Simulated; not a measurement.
CSO:

```
S O C
1.0
     2.60072   -3.62786    0.00000
     2.60072    3.62786    0.00000
    -0.93099    0.00000    4.14162
S O C
1 1 1
Direct
  0.31168 0.31168 0.99850
  0.78374 0.78374 0.43643
  0.58039 0.58039 0.24835
```

The cell comes from a database or a generator and needn't be the stable form of this composition.

Base run:

```yaml
Program: an electronic-structure code
Functional: PBE0
Potentials_or_basis: built-in PAW
Cutoff: 420 eV
Density_cutoff: 1680 eV
k_mesh: 4 × 4 × 4
Occupations: fixed
Spin: no spin polarisation
```

Its results: band gap on the k mesh 7.01 eV, indirect (least direct gap 7.12 eV); largest force 2.392 eV/Å.

**Question.** The run is repeated on the same cell with these changes: functional from PBE0 to HSE06; level from pbe0 to hse06. What comes out?

**Answer.** Band gap on the k mesh 6.24 eV, indirect (least direct gap 6.35 eV); largest force 2.364 eV/Å.

Caveats: the PAW data sets come from PBE, with cores solved anew for the run's functional, which leaves a small shift of forces and pressure; forces of over 1 eV/Å show positions far from the minimum, so gaps and moduli don't describe the material at rest.

A k mesh can miss the band edges.

Not every run made on this cell is shown here.

Wall-clock times with 3 atoms in the input: HSE06 band structure, 22 s; PBE0 band structure, 24 s. They ran on one NVIDIA H100 GPU, with 2 threads of AMD EPYC 7R13 (Zen 3). Each time covers all that its run computed. The hosts were shared, so the times are rough. The program was a development build.
